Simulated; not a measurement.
**SmMg2Bi2: relaxation of cell and atoms with PBE**

SmMg2Bi2:

```xyz
5
Lattice="4.8697 0.0000 0.0000 -2.4348 4.2173 0.0000 0.0000 0.0000 7.4057" Properties=species:S:1:pos:R:3 pbc="T T T"
Bi    2.4348    1.4058    1.7805
Bi    0.0000    2.8115    5.6253
Sm    0.0000    0.0000    0.0000
Mg    2.4348    1.4058    4.7583
Mg    0.0000    2.8115    2.6474
```

The cell is a database's computed one.

```json
{
  "Program": "unnamed code",
  "Task": "relaxation of cell and atoms",
  "Functional": "PBE",
  "Potentials or basis": "built-in PAW",
  "Cutoff": "420 eV (not typed: the program's choice for these potentials)",
  "k mesh": "6 × 6 × 4",
  "Occupations": "fermi-dirac, width 0.05 eV",
  "Spin": "collinear spin, ferromagnetic start",
  "Starting moments": "[0.0, 0.0, 5.0, 0.0, 0.0] μB",
  "Target pressure": "5 GPa",
  "Target pressure (GPa)": "5"
}
```

```
Relaxed volume                                         : 28.21 Å³/atom
Relaxed cell                                           : a = 4.673 Å, b = 4.673 Å, c = 7.459 Å, α = 90.00°, β = 90.00°, γ = 120.00°
Space group after relaxing (to 0.05 Å)                 : P-3m1 (No. 164)
Energy change on relaxing (the enthalpy is what falls) : +33.1 meV/atom
Ionic steps                                            : 6
Pressure after relaxing                                : 5.0 GPa
Band gap on the k mesh                                 : none (metal or under the smearing width)
Net moment                                             : 5.99 μB per cell
Absolute moment                                        : 6.18 μB per cell
Site moments                                           : Bi -0.02; Sm +5.77; Mg +0.00 μB
```

The path:
| step | energy change (eV) | largest force (eV/Å) | volume (Å³) |
| --- | --- | --- | --- |
| 1 | 0.0000 | 0.1219 | 152.09 |
| 2 | 0.3485 | 0.0533 | 136.21 |
| 3 | 0.1615 | 0.0243 | 141.21 |
| 4 | 0.1645 | 0.0097 | 141.05 |
| 5 | 0.1637 | 0.0009 | 141.07 |
| 6 | 0.1657 | 0.0008 | 141.07 |

Final structure:
```xyz
5
Lattice="4.6731 0.0000 0.0000 -2.3365 4.0470 0.0000 0.0000 0.0000 7.4594" Properties=species:S:1:pos:R:3 pbc="T T T"
Bi    2.3365    1.3490    1.8022
Bi    0.0000    2.6980    5.6573
Sm    0.0000    0.0000    0.0000
Mg    2.3365    1.3490    4.7103
Mg    0.0000    2.6980    2.7491
```

Levels at points of the mesh, in eV from the Fermi level:
Spin up:
| k point | band 34 | band 35 | band 36 | band 37 | band 38 | band 39 |
| --- | --- | --- | --- | --- | --- | --- |
| (0.00, 0.00, 0.00) | -0.23 | 0.22 | 0.25 | 0.33 | 0.33 | 0.69 |
| (0.00, 0.00, -0.50) | -0.30 | -0.17 | 0.15 | 0.15 | 0.37 | 1.08 |
| (0.00, -0.50, 0.00) | -0.35 | -0.25 | -0.08 | -0.01 | 0.02 | 1.86 |
| (0.00, -0.50, -0.50) | -0.33 | -0.09 | -0.05 | 0.00 | 0.07 | 0.85 |
Spin down:
| k point | band 26 | band 27 | band 28 | band 29 | band 30 | band 31 | band 32 | band 33 | band 34 | band 35 |
| --- | --- | --- | --- | --- | --- | --- | --- | --- | --- | --- |
| (0.00, 0.00, 0.00) | -2.12 | -2.12 | -0.74 | -0.74 | -0.60 | 0.45 | 0.56 | 1.69 | 1.86 | 1.86 |
| (0.00, 0.00, -0.50) | -3.06 | -1.83 | -1.83 | -1.28 | -1.28 | 0.62 | 1.36 | 1.63 | 1.63 | 3.21 |
| (0.00, -0.50, 0.00) | -4.05 | -2.94 | -2.65 | -2.33 | -2.02 | 0.09 | 2.12 | 2.18 | 3.23 | 3.34 |
| (0.00, -0.50, -0.50) | -4.58 | -2.63 | -2.59 | -1.59 | -1.47 | 0.41 | 0.74 | 1.68 | 2.10 | 2.83 |

Wall time 2.7 min on 2 threads of Intel(R) Xeon(R) Platinum 8259CL CPU @ 2.50GHz (Skylake/Cascade Lake), with other jobs on the host, peak memory 1.1 GiB.

Caveat: the magnetic or orbital state may not be the lowest; the plane-wave basis is chosen anew once the cell has moved, so the energies of steps on either side of that aren't comparable; spin-orbit coupling is left out, which moves the levels of the heavy elements; without U or exact exchange the f levels are misplaced, which can close gaps and shift moments and volumes. The state reached can hang on the start; a lower one may exist.
